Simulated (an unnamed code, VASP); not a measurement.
**Al2O3: VASP beside the unnamed code**

```
CELL_PARAMETERS angstrom
2.88432 0.00000 0.00000
-1.44216 2.49790 0.00000
0.00000 0.00000 9.33675
ATOMIC_POSITIONS crystal
Al 0.00000 0.00000 0.14999
Al 0.00000 0.00000 0.85001
O 0.33333 0.66667 0.22232
O 0.60866 0.29087 0.96787
O 0.33333 0.66667 0.77768
```

Alike in both runs: task single point; functional PBEsol; k mesh 9 × 9 × 4; occupations gaussian, width 0.05 eV; no spin polarisation.

|  | VASP | unnamed code |
| --- | --- | --- |
| version | VASP 6.6.1 | unnamed code |
| potentials or method | VASP PAW PBE potentials, release 64 (Al, O) | scalar-relativistic, plane waves, PAW |
| plane-wave cutoff (eV) | 520 | 420 |
| valence electrons in the cell | 24 | 24 |

```csv
,VASP,unnamed code,unnamed code less VASP
gap on the k mesh at the Fermi level (eV),2.75,2.77,+0.012
least direct gap on the mesh (eV),3.31,3.31,+0.001
pressure (GPa),1.3,1.1,-0.21
largest component of the traceless stress (GPa),2.12,2.10,-0.022
rms of the force components (eV/Å),1.535,1.532,-0.0036
```

Atom by atom the forces differ by 0.012 eV/Å (rms over components).

Caveats: the PAW data sets were made with another functional, which shifts forces and pressure a little (VASP); an odd mesh through Γ misses points on the zone boundary, where band edges often lie.
